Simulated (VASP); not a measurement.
BaMg3 under changes of volume

One of the cells (33.505 Å³/atom); the others are scaled copies at fixed shape and fractional positions:

```
Ba Mg
1.0
     3.70002    0.00000    0.00000
     0.00000    5.29515    0.00000
     0.00000    0.00000    6.84044
Ba Mg
1 3
Direct
  0.00000 0.00000 0.15934
  0.00000 0.50000 0.77620
  0.50000 0.50000 0.40545
  0.50000 0.00000 0.65900
```

The cell comes from a database or a generator and needn't be the stable form of this composition.

| Item | Value |
| --- | --- |
| Program | VASP 6.6.1 |
| Functional | PBE |
| Potentials or basis | VASP PAW PBE potentials, release 64 (Ba_sv, Mg) |
| Cutoff | 520 eV |
| k mesh | 7 × 5 × 4 |
| Occupations | fermi-dirac, width 0.05 eV |
| Spin | no spin polarisation |

```csv
volume (Å³/atom),energy over the lowest point (meV/atom),pressure (GPa),largest force (eV/Å)
30.877,6.77,1.4,0.076
31.534,2.35,0.8,0.047
32.191,0.00,0.4,0.033
33.505,0.71,-0.5,0.071
34.162,?,?,?
34.819,7.51,-1.1,0.103
```

**Question.** What does the run at 34.162 Å³/atom give?

**Answer.** Energy over the lowest point 3.43 meV/atom; pressure -0.8 GPa; largest force 0.088 eV/Å.

Worked out: A Birch-Murnaghan fit of order 3 (a polynomial in V^(-2/3)) to the other rows has its minimum at 32.70 Å³/atom with B0 = V·E''(V) = 21 GPa and B' = 4.1 at fixed shape and positions, which overstates the stiffness. It gives 3.42 meV/atom at 34.162 Å³/atom, against the run's 3.43, and -dE/dV = -0.8 GPa, against -0.8.

Energies are extrapolated to zero smearing.

Timing: 6 timed runs behind this (PBE equation of state; inputs of 4 atoms) took 26 to 31 s of wall time each (median 30 s), on one MPI rank of Intel Xeon 6975P-C (Granite Rapids). Launch command: `mpirun -np 1 vasp_std > vasp.out`. The hosts were shared with other jobs.
